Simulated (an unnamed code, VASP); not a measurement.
# One calculation of AgBr, two programs

```
CELL_PARAMETERS angstrom
0.11569 2.95001 2.95001
2.95001 0.11569 2.95001
2.95001 2.95001 0.11569
ATOMIC_POSITIONS crystal
Ag 0.00000 0.00000 0.00000
Br 0.50000 0.50000 0.50000
```

Change from the starting cell: equal xy, yz and zx shear strains of +4 %, crystal datasets.

Alike in both runs: task electric field gradients; functional r2SCAN; k mesh 7 × 7 × 7; occupations fermi-dirac, width 0.02 eV; no spin polarisation.

|  | VASP | unnamed code |
| --- | --- | --- |
| version | VASP 6.6.1 | unnamed code |
| potentials or method | VASP PAW PBE potentials, release 64 (Ag, Br), cutoff 520 eV | all-electron PAW with datasets made for the crystal, scalar-relativistic |

VASP gave:

```
gap on the k mesh at the Fermi level (eV)                      : 1.27
pressure (GPa)                                                 : 0.0
largest component of the traceless stress (GPa)                : 0.32
Vzz of the field gradient on the site that differs most (V/Å²) : -8.1
```

Q: Estimate the unnamed code's values.

A: gap on the k mesh at the Fermi level (eV): 1.33; pressure (GPa): 0.0; largest component of the traceless stress (GPa): 0.32; Vzz of the field gradient on the site that differs most (V/Å²): -9.6.

The unnamed code ran all-electron here, so the differences hold the error of VASP's frozen core and of both bases. The unnamed code warned: «gradients_without_spin_orbit».

Caveats: the PAW data sets were made with another functional, which shifts forces and pressure a little (VASP); an odd mesh through Γ misses points on the zone boundary, where band edges often lie.
